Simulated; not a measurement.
A run of the program is set up as follows.

input.yaml

```yaml
crystal:
  lattice:
    - [1.9537496344, 1.1279978773, 6.383653157]
    - [-1.9537496344, 1.1279978773, 6.383653157]
    - [0.0, -2.2559957547, 6.383653157]
  atoms:
    - { symbol: Se, position: [0.62452694, 0.62452694, 0.62452694] }
    - { symbol: Zn, position: [0.49637739, 0.49637739, 0.49637739] }
    - { symbol: Zn, position: [0.00374386, 0.00374386, 0.00374386] }
    - { symbol: S, position: [0.12535081, 0.12535081, 0.12535081] }
kpoints:
  mp_grid: { grid: [8, 8, 8] }
  band_path:
    path:
      - [0.0, 0.0, 0.0]
      - [0.5, 0.0, 0.0]
      - [0.5, 0.1874821616, -0.1874821616]
    npoints: 8
scf:
  occupations: { method: fermi_dirac, width: 0.05 }
hamiltonian:
  xc: lda
  pseudopotentials: { kind: all_electron, lapw: { basis_error: 0.002 } }
output:
  forces: true
  stress: true
  eigenvalues: true
```

Potentials or basis: all-electron LAPW, scalar-relativistic.

Launch:

```sh
$ dft run input.yaml --threads 2 --pin off --max-ram 8192MiB --backend cpu --events-out ev --progress --plain --runs-dir out
```

Q: Estimate the largest force.

A: 0.013 eV/Å.

Q: Predict the band gap along the path.

A: 1.25 eV, direct.

Forces in eV/Å, atoms in the order of the input:
```
Se   0.000  0.000  0.007
Zn   0.000  0.000  0.004
Zn   0.000  0.000  0.002
S    0.000  0.000 -0.013
```

Timing: the LDA band structure behind this (4 atoms in its input) took 86 s of wall time on 2 threads of Arm Neoverse V1, with a peak memory of 0.67 GiB. The host was shared, and the program was a development build.
